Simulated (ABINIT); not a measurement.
Write the native input for ABINIT 10.8.3 (patched build) that does the following.

```
Task                : band structure
Functional          : r2SCAN
Potentials or basis : JTH PAW PBE v2.0
Cutoff              : 653 eV
k mesh              : 8 × 8 × 5
Occupations         : fermi-dirac, width 0.05 eV
Spin                : no spin polarisation
Fine-grid cutoff    : 1251.72 eV
```

The system is ZrSeS.

```
CELL_PARAMETERS angstrom
3.75002 0.00000 0.00000
-1.87501 3.24762 0.00000
0.00000 0.00000 6.23482
ATOMIC_POSITIONS crystal
Zr 0.00000 0.00000 0.01251
Se 0.66667 0.33333 0.75338
S 0.33333 0.66667 0.23411
```

The cell comes from a database or a generator and needn't be the stable form of this composition.

These files were run (other wordings do the same):

run.abi

```
# Datasets: ground state, then fixed potential
ndtset 2

# Pseudopotentials
pp_dirpath "./"
pseudos "Zr.GGA_PBE-JTH.xml, Se.GGA_PBE-JTH.xml, S.GGA_PBE-JTH.xml"

# Structure
acell 3*1.0
rprim
     7.0865180069     0.0000000000     0.0000000000
    -3.5432590034     6.1371046182     0.0000000000
     0.0000000000     0.0000000000    11.7821039261
ntypat 3
znucl 40 34 16
natom 3
typat 1 2 3
xred
     0.0000000000     0.0000000000     0.0125095500
     0.6666666667     0.3333333333     0.7533784300
     0.3333333333     0.6666666667     0.2341120300

# Plane-wave basis
ecut 24.0
pawecutdg 46.0

# Exchange and correlation
ixc -497498
usekden 1
pawxcdev 0

# Bands and occupations
occopt 3
tsmear 0.00183747

# SCF cycle
nstep 100

# Output
iomode 3
prtwf 0
prteig 0
prtebands 0
prtden1 1
prtkden1 1

# Dataset 1
kptopt1 1
ngkpt1 8 8 5
nshiftk1 1
shiftk1 0.0 0.0 0.0
nband1 16
tolvrs1 1.0e-7

# Dataset 2: bands along G-M-K-G-A-L-H-A
iscf2 -2
getden2 1
getkden2 1
nband2 22
nbdbuf2 4
tolwfr2 1.0e-11
kptopt2 -7
ndivsm2 5
prteig2 1
kptbounds2
     0.0000000000     0.0000000000     0.0000000000
     0.5000000000     0.0000000000     0.0000000000
     0.3333333333     0.3333333333     0.0000000000
     0.0000000000     0.0000000000     0.0000000000
     0.0000000000     0.0000000000     0.5000000000
     0.5000000000     0.0000000000     0.5000000000
     0.3333333333     0.3333333333     0.5000000000
     0.0000000000     0.0000000000     0.5000000000
```

Potentials or basis: JTH PAW PBE v2.0.

Command:

```bash
$ abinit run.abi > log 2>&1
```

It gave:

The pressure is -0.2 GPa and the largest force is 0.046 eV/Å. The band gap on the k mesh is 1.02 eV, indirect (least direct gap 1.59 eV) and the band gap along the path is 1.00 eV, indirect (least direct gap 1.59 eV). The valence electrons inside the program's atomic spheres are Zr 8.87; Se 4.02; S 3.60.

Caveat: the PAW data sets were made with another functional, which shifts forces and pressure a little.

It took 8.8 min on 1 thread of Arm Neoverse N1, with other jobs on the host, peak memory 0.22 GiB.
